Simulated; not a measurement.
This script for a convergence test of the k-point mesh of C, space group P-3m1 with the program's Python interface holds a mistake.

`c.extxyz`
```text
4
Lattice="2.45622751 0.0 0.0 -1.22811375 2.12715542 0.0 0.0 0.0 24.13396017" Properties=species:S:1:pos:R:3 pbc="T T T"
C     0.00000000    0.00000000   13.76767057
C     0.00000000    0.00000000   10.36628960
C    -0.00000001    1.41810362   10.36612862
C     1.22811377    0.70905180   13.76783155
```

Script `run_kconv.py`:
```python
import dft as az
import pandas as pd

material = az.Crystal.from_extxyz("old_c.extxyz")

setup = material.calculation().occupations("Methfessel-Paxton").basis(550).functional("r2SCAN").stress()

rows = []
for value in [(3, 3, 1), (5, 5, 1), (6, 6, 1), (8, 8, 1), (10, 10, 1), (13, 13, 2)]:
    data = setup.kpoints(mesh=value).run(threads=1).report
    rows.append((value, data["free_energy_ev"] / len(data["lattice"]["sites"]), data["n_iterations"], sum(data["stress_gpa"][i][i] for i in range(3)) / 3, data["n_kpoints"]))

table = pd.DataFrame(rows, columns=["mesh", "F/atom (eV)", "iterations", "P (GPa)", "k-points"])
print(table.round(5).to_string(index=False))

for row in rows[:-1]:
    shift = 1000 * (row[1] - rows[-1][1])
    print(f"{row[0]}: {shift:+.2f} meV/atom" + ("  (within 1 meV)" if abs(shift) < 1 else ""))
```

```console
$ python run_kconv.py
Traceback (most recent call last):
  File "run_kconv.py", line 4, in <module>
    material = az.Crystal.from_extxyz("old_c.extxyz")
  ...
FileNotFoundError: [Errno 2] No such file or directory: 'old_c.extxyz'
```
(Library frames cut from the traceback.)

Find the fault and give the corrected script.

The fault: the structure file's name is wrong. Mended:

```diff
--- before
+++ after
@@ -3,3 +3,3 @@
 
-material = az.Crystal.from_extxyz("old_c.extxyz")
+material = az.Crystal.from_extxyz("c.extxyz")
```

The mended script runs so:

```console
$ python run_kconv.py
       mesh  F/atom (eV)  iterations  P (GPa)  k-points
  (3, 3, 1)   -251.38663           8  0.58691         3
  (5, 5, 1)   -251.64814           8  0.04309         5
  (6, 6, 1)   -251.63768           7  0.05234         7
  (8, 8, 1)   -251.66013           7 -0.00648        10
(10, 10, 1)   -251.66204           7 -0.01411        14
(13, 13, 2)   -251.66082           7 -0.00926        42
(3, 3, 1): +274.20 meV/atom
(5, 5, 1): +12.69 meV/atom
(6, 6, 1): +23.14 meV/atom
(8, 8, 1): +0.70 meV/atom  (within 1 meV)
(10, 10, 1): -1.21 meV/atom
```

What to keep in mind:
- The cell holds layers, chains or clusters in vacuum, no bulk phase; its stress is averaged over the vacuum too and scales with the cell's height.
- Cold and Methfessel-Paxton smearing aren't meant for a gap as narrow as their width.
- Pressure is positive in compression.
- A row within the bound is followed by one outside it, so the series isn't shown to be converged.
- Points of the mesh across the vacuum add cost only.
- This isn't the structure that C takes at ambient conditions.
- Shifts are counted from the finest mesh, which is itself no proven limit.
- Wall time of the script: 33 s on 1 thread of Intel(R) Xeon(R) Platinum 8259CL CPU @ 2.50GHz (Skylake/Cascade Lake) (shared host), peak memory 0.84 GiB.

(Lines on the test bed's own set-up are left out of the output.)
